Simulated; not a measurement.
**Band edges of KNbO₃ (Pm-3m)**

```
K Nb O
1.0
     3.95354    0.00000    0.00000
     0.00000    3.95354    0.00000
     0.00000    0.00000    3.95354
K Nb O
1 1 3
Direct
  0.00000 0.00000 0.00000
  0.50000 0.50000 0.50000
  0.00000 0.50000 0.50000
  0.50000 0.00000 0.50000
  0.50000 0.50000 0.00000
```

Level of theory, where no other is named: LDA, all-electron LAPW, scalar-relativistic. k mesh 6×6×6, fixed occupations, basis error target 1 meV/atom. The cell was relaxed by PAW under this functional, which moved its volume by -6 % from the database entry's. The structure is one entry of a database and needn't be the stable phase.

Extrema are searched on a 8×8×8 mesh and refined by Newton steps; masses come from band slopes 0.005 Å⁻¹ away, 1/m* = (1/ħ²) d²E/dk², negative for holes (the finite step makes the lightest masses up to about 3 % heavy). k is in units of the reciprocal vectors.

Task: Where are the band edges, and is the gap direct?

Result: The valence maximum lies at R (-0.500, -0.500, -0.500) and the conduction minimum at Gamma (0.000, 0.000, 0.000), so the Kohn-Sham gap of 1.543 eV is indirect; the least direct gap on the mesh is 2.192 eV.

Task: Several bands lie at or near the electron edge, or its surface isn't an ellipsoid. What are the masses by direction?

Result: 

```csv
direction,branch from the edge,its level at the point (eV from the edge),m*/mₑ
100,1,0.000,7.39
100,2,0.000,0.249
100,3,0.000,0.249
110,1,0.000,0.561
110,2,0.000,0.422
110,3,0.000,0.249
111,1,0.000,0.429
111,2,0.000,0.343
111,3,0.000,0.343
11-2,1,0.000,0.72
11-2,2,0.000,0.302
11-2,3,0.000,0.289
```

Task: Several bands lie at or near the hole edge, or its surface isn't an ellipsoid. What are the masses by direction?

Result: 

```json
{"direction": "100", "branch from the edge": "1", "its level at the point (eV from the edge)": "0.000", "m*/mₑ": "-22.1"}
{"direction": "100", "branch from the edge": "2", "its level at the point (eV from the edge)": "0.000", "m*/mₑ": "-0.955"}
{"direction": "100", "branch from the edge": "3", "its level at the point (eV from the edge)": "0.000", "m*/mₑ": "-0.955"}
{"direction": "010", "branch from the edge": "1", "its level at the point (eV from the edge)": "0.000", "m*/mₑ": "-22.1"}
{"direction": "010", "branch from the edge": "2", "its level at the point (eV from the edge)": "0.000", "m*/mₑ": "-0.955"}
{"direction": "010", "branch from the edge": "3", "its level at the point (eV from the edge)": "0.000", "m*/mₑ": "-0.955"}
{"direction": "001", "branch from the edge": "1", "its level at the point (eV from the edge)": "0.000", "m*/mₑ": "-22.1"}
{"direction": "001", "branch from the edge": "2", "its level at the point (eV from the edge)": "0.000", "m*/mₑ": "-0.955"}
{"direction": "001", "branch from the edge": "3", "its level at the point (eV from the edge)": "0.000", "m*/mₑ": "-0.955"}
{"direction": "110", "branch from the edge": "1", "its level at the point (eV from the edge)": "0.000", "m*/mₑ": "-2.9"}
{"direction": "110", "branch from the edge": "2", "its level at the point (eV from the edge)": "0.000", "m*/mₑ": "-1.34"}
{"direction": "110", "branch from the edge": "3", "its level at the point (eV from the edge)": "0.000", "m*/mₑ": "-0.955"}
{"direction": "111", "branch from the edge": "1", "its level at the point (eV from the edge)": "0.000", "m*/mₑ": "-2.25"}
{"direction": "111", "branch from the edge": "2", "its level at the point (eV from the edge)": "0.000", "m*/mₑ": "-1.18"}
{"direction": "111", "branch from the edge": "3", "its level at the point (eV from the edge)": "0.000", "m*/mₑ": "-1.18"}
{"direction": "11-2", "branch from the edge": "1", "its level at the point (eV from the edge)": "0.000", "m*/mₑ": "-3.25"}
{"direction": "11-2", "branch from the edge": "2", "its level at the point (eV from the edge)": "0.000", "m*/mₑ": "-1.13"}
{"direction": "11-2", "branch from the edge": "3", "its level at the point (eV from the edge)": "0.000", "m*/mₑ": "-1.06"}
```

Task: Along the Cartesian direction 110 the conduction slope is 0.0679 eV·Å one step out. What is it four steps out, and what does that say?

Result: 0.2712 eV·Å, 3.994 times the first; a parabola would give 4, so the band is nearly parabolic here.

Task: What electronic dielectric constant and refractive index follow from the same bands (independent particles)?

Result: ε∞ = (6.56, 6.56, 6.56), so n ≈ √ε∞ = 2.56 (mean over directions) well under the gap and the normal reflectivity is ((n − 1)/(n + 1))² = 0.192. Local fields, left out here, lower ε∞ by several per cent.

Task: What gap does PAW give in the same cell?

Result: 1.550 eV, 7 meV from the LAPW value.

Known limits: no spin-orbit coupling on heavy atoms; semilocal gaps are low, and what follows the gap (onsets, screening, light masses) shifts with it; without spin-orbit coupling, bands that meet at the valence top are not the light and heavy holes of experiment; cubic perovskites of this kind tilt or polarise below some temperature, which these cells can't show; the frozen-core PAW files of the compared runs were fitted under PBE, their cores solved anew for this functional.

Timing: 3 timed runs behind this (inputs of 5 atoms) took 2.6 to 90 s of wall time each, on 2 threads of Arm Neoverse V1. Of these: LDA band structure, 90 s. Launch command: `dft run input.yaml --threads 2 --pin off --max-ram 6144MiB --backend cpu --events-out ev --progress --plain --runs-dir out`. The hosts were shared with other jobs. The program was a development build.
